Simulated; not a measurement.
# Charge transition levels of the O interstitial in ZrO2, term by term

All numbers below come from DFT PBE, scalar-relativistic, plane waves, PAW. (420 eV cutoff, 2×2×2 k-mesh, shifted by half a step, Gaussian smearing of 0.01 eV, collinear spin in charge -1 alone)

Host crystal, relaxed:

```
Zr O
1.0
     5.32379    0.00000    0.00000
     0.00000    5.09810    0.00000
     0.00000    0.00000    5.12797
Zr O
4 8
Direct
  0.03060 0.73424 0.74990
  0.53060 0.26576 0.74990
  0.96940 0.26576 0.24990
  0.46940 0.73424 0.24990
  0.22600 0.46540 0.50149
  0.36446 0.93496 0.60461
  0.86446 0.06504 0.60461
  0.72600 0.53460 0.50149
  0.13554 0.93496 0.10461
  0.77400 0.53460 0.00149
  0.63554 0.06504 0.10461
  0.27400 0.46540 0.00149
```

The O interstitial was set at (0.042, 0.208, 0.875) of the host cell, in a supercell of 48 sites (557 Å³), relaxed at fixed cell in each charge q. In charges 0, -2, -1 some atom moved by up to 1.4 Å, so the relaxed defect can differ in kind from the start: near the site, 1 O at 1.83 Å, 1 O at 1.89 Å, 1 O at 1.92 Å, 1 Zr at 1.98 Å became 1 O at 1.46 Å (charge 0); 2 Zr at 2.12 Å, 1 Zr at 2.13 Å, 1 O at 2.38 Å, 1 O at 2.41 Å, 2 O at 2.45 Å, 1 O at 2.64 Å, 1 O at 2.66 Å (charge -2); 1 Zr at 2.08 Å, 1 O at 2.09 Å, 1 Zr at 2.11 Å, 1 Zr at 2.36 Å, 1 O at 2.41 Å, 1 O at 2.44 Å, 1 O at 2.57 Å, 1 O at 2.65 Å (charge -1). The host's Kohn–Sham gap is 3.85 eV and its static dielectric constant 29.0 (mean). For each charge: the supercell's free energy over the neutral one with q electrons exchanged at the valence band top, F(q) − F(0) + qE_v; the image-charge term; and the term that aligns the potential far from the defect with the host's.

```json
{"q": "0", "F(q) − F(0) + qE_v (eV)": "0.000", "image charge (eV)": "0.000", "alignment (eV)": "0.000"}
{"q": "-1", "F(q) − F(0) + qE_v (eV)": "1.724", "image charge (eV)": "0.088", "alignment (eV)": "-0.192"}
{"q": "-2", "F(q) − F(0) + qE_v (eV)": "2.408", "image charge (eV)": "0.352", "alignment (eV)": "-0.470"}
```

Task: Add the terms and find the levels between neighbouring charges, ε(q/q′) = [A(q′) − A(q)]/(q − q′), with and without the two corrections.

Result: A(q): 0.000 eV for 0, 1.621 eV for -1, 2.290 eV for -2.
```tsv
level	corrected (eV over E_v)	uncorrected (eV)
(0/-1)	1.62	1.72
(-1/-2)	0.67	0.68
```

As a check, a point charge in a simple cubic cell of this volume has q²αe²/(2εL) = 0.086 q² eV (e² = 14.40 eV Å, α = 2.837, L = 8.23 Å); the shape of the real cell and the anisotropy of ε can change it somewhat. The term grows as q², so it pushes donor levels down and acceptor levels up.

Task: Which of these charges is lowest with the Fermi level at the valence band top, at mid-gap and at the conduction band bottom?

Result: The line A(q) + qE_F that lies lowest gives the charge: 0 at E_F = 0.00 eV, -2 at E_F = 1.93 eV, -2 at E_F = 3.85 eV. The level (0/-1) lies above (-1/-2), so charge -1 is never the lowest: a negative-U pattern, with a direct (0/-2) level at 1.14 eV. Charges beyond those computed could lie lower near the band edges.

Task: The neutral defect forms at 1.50 eV with atoms taken from and returned to the elements. What are the formation energies at those three Fermi levels, and what share of sites would hold the defect at 1200 K with E_F at mid-gap, if the host still stood at that temperature?

Result: E_f = E_f(0) + A(q) + qE_F = 1.50, -0.06, -3.91 eV. With E_f this low the dilute formula fails: the defect would form in large numbers and pin the Fermi level, or these chemical potentials lie outside the host's range of stability. This is the O-rich limit; a poorer supply of O, or a competing compound of it, raises E_f. The small cell and the narrow Kohn–Sham gap leave errors of tenths of an eV or more.

The interstitial changes its chemistry with charge. In the neutral state the added oxygen pairs with a lattice oxygen at 1.46 Å, the length of a peroxide bond, so no oxygen ion needs to give up its closed shell. Further electrons enter the antibonding O–O σ* orbital: the contact stretches to 2.09 Å in charge -1, which suggests a weak three-electron bond, and in charge -2 the pair has split into separate oxide ions, the nearest O now at 2.38 Å and Zr at 2.12 Å.

This bond breaking, together with the stronger binding of oxide to Zr, probably explains the negative U: the relaxation gained with the second electron outweighs the repulsion between the two. The inverted order of the levels holds with and without the corrections, so it doesn't hinge on them. Among the charges computed, the defect is thus a two-electron acceptor, with its (0/-2) level in the lower part of the gap. How fast it captures electrons remains open, since no barrier between the peroxide and the split form was computed.

Time and hardware: 6 of the runs behind this (inputs of 2 to 49 atoms) took 11 s to 12 min of wall time each (median 1.8 min), on 1 to 4 threads of AMD EPYC 7R43 (Zen 3) or Arm Neoverse V2 (where recorded). Among them: PBE single point (48 atoms), 19 s on 4 threads; PBE relaxation (3 runs, 49 atoms), 2.9 to 12 min each on 4 threads. Launch command of the longest: `dft run input.yaml --threads 4 --pin off --max-ram 10240MiB --backend cpu --events-out ev --progress --plain --runs-dir out`. The times give a sense of scale, and aren't a controlled comparison. Some machines were shared, so the times are rough. The program was a development build.
